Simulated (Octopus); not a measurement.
## Li3Bi under changes of volume

One of the cells (18.722 Å³/atom); the others are scaled copies at fixed shape and fractional positions:

```
Bi Li
1.0
     0.00000    3.34550    3.34550
     3.34550    0.00000    3.34550
     3.34550    3.34550    0.00000
Bi Li
1 3
Direct
  0.00000 0.00000 0.00000
  0.25000 0.25000 0.25000
  0.50000 0.50000 0.50000
  0.75000 0.75000 0.75000
```

The cell comes from a database or a generator and needn't be the stable form of this composition.

```yaml
Program: Octopus 16.4
Functional: PBEsol
Potentials_or_basis: pseudodojo_pbesol (PseudoDojo 0.4, PBEsol)
Grid_spacing: 0.139 Å
k_mesh: 7 × 7 × 7
Occupations: fermi-dirac, width 0.05 eV
Spin: no spin polarisation
```

| volume (Å³/atom) | energy over the lowest point (meV/atom) | gap on the mesh (eV) |
| --- | --- | --- |
| 17.599 | 3.32 | 0.51 |
| 17.973 | 0.92 | 0.51 |
| 18.348 | 0.00 | 0.50 |
| 18.722 | 0.18 | 0.49 |
| 19.096 | 1.64 | 0.48 |
| 19.471 | ? | ? |
| 19.845 | 7.19 | 0.47 |

Problem. What does the run at 19.471 Å³/atom give?

Solution. Energy over the lowest point 4.14 meV/atom; gap on the mesh 0.48 eV.

Worked out: A Birch-Murnaghan fit of order 3 (a polynomial in V^(-2/3)) to the other rows has its minimum at 18.45 Å³/atom with B0 = V·E''(V) = 25 GPa and B' = 5.1. It gives 3.97 meV/atom at 19.471 Å³/atom, against the run's 4.14. A straight line through the other rows of the gap, of slope -0.371 eV per unit of ln V, gives 0.48 eV, against the run's 0.48.

Energies are extrapolated to zero smearing.

Caveats: spin-orbit coupling is left out, which as a rule narrows the gap of such compounds by several tenths of an eV; an odd mesh through Γ misses points on the zone boundary, where band edges often lie.

Run times: 7 timed runs behind this (PBEsol equation of state; inputs of 4 atoms) took 4.3 to 4.8 min of wall time each (median 4.6 min), on one thread of Arm Neoverse V2. Launch command: `OMP_NUM_THREADS=1 octopus > out.log`. The hosts were shared with other jobs, which can slow a run.
